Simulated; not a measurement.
Cs3HSe2O8: 17O NMR of the central transition

Cell: a computed structure from the Materials Project (it need not be an observed phase), taken as it stands.

Space group Cm (No. 8); a = 11.1341, b = 6.5278, c = 8.6716 Å, β = 111.97°.

```csv
site,Wyckoff,site symmetry,x,y,z
Cs1,2a,m,0.9992,0.0000,0.9955
Cs2,2a,m,0.8026,0.0000,0.3924
Cs3,2a,m,0.1983,0.0000,0.6114
H,2a,m,0.4805,0.0000,0.0025
Se5,2a,m,0.5727,0.0000,0.7683
Se6,2a,m,0.4289,0.0000,0.2380
O7,2a,m,0.6029,0.0000,0.9774
O8,2a,m,0.3900,0.0000,0.0204
O9,4b,1,0.5146,0.2121,0.3072
O11,4b,1,0.4860,0.7886,0.6894
O13,2a,m,0.7118,0.0000,0.7381
O14,2a,m,0.2869,0.0000,0.2578
```

One atom of each set is listed; the run and its k-mesh use a cell of 14 atoms with edges of 6.45, 6.45, 8.67 Å.

The numbers come from a DFT calculation (r2SCAN, plane waves and PAW, scalar-relativistic, 500 eV cutoff, Γ-centred 4×4×3 k-points, Fermi–Dirac smearing 0.02 eV).

17O has I = 5/2 and Q = -25.58 mb (Pyykkö 2018); at 16.4 T its Larmor frequency is ν₀ = 94.7 MHz. Only the quadrupole interaction is simulated: positions count from each site's isotropic chemical shift, and shift anisotropy, dipolar and J coupling are left out.

Q: What does the 17O spectrum (static powder) show for each site?

A: 

```csv
site,first shell,C_Q (MHz),η,P_Q (MHz),δ_QIS (ppm),breadth (kHz)
O7,1 Se at 1.72 Å; also 1 H at 1.46 Å,-10.6,0.26,10.8,-77.4,46.0
O8,"1 H at 1.08 Å, 1 Se at 1.77 Å, angle 107°",-9.26,0.85,10.3,-71.1,50.2
O9,1 Se at 1.66 Å; also 4 Cs at 3.24–3.31 Å,-11.5,0.01,11.5,-88.7,44.3
O11,1 Se at 1.68 Å; also 4 Cs at 3.21–3.32 Å,-11.3,0.04,11.3,-84.8,43.4
O13,1 Se at 1.66 Å; also 1 Cs at 3.14 Å,-11.4,0.01,11.4,-86.7,43.2
O14,1 Se at 1.65 Å; also 1 Cs at 3.16 Å,-11.7,0.05,11.7,-91.7,47.0
```

δ_QIS = −(ν_Q²/30ν₀²)[I(I+1) − 3/4](1 + η²/3) × 10⁶ ppm with ν_Q = 3|C_Q|/[2I(2I−1)]; it falls as 1/B₀² in ppm, and the breadth as 1/B₀ in kHz.

At O7, O9, O11, O13 and O14 V_zz points along its bond to Se (within 5°) in each case.

The largest force is 1.1 eV/Å, so the atoms aren't at the calculated equilibrium and relaxing them would move these values.

Run time: a run of the calculation behind this (14 atoms in its input) took 1.9 min (wall time) on one thread of Arm Neoverse V1. Command: `dft run input.yaml --threads 1 --pin off --max-ram 2560MiB --backend cpu --events-out ev --progress --plain --runs-dir out`. The host was shared, so the time is rough. The program was a development build.
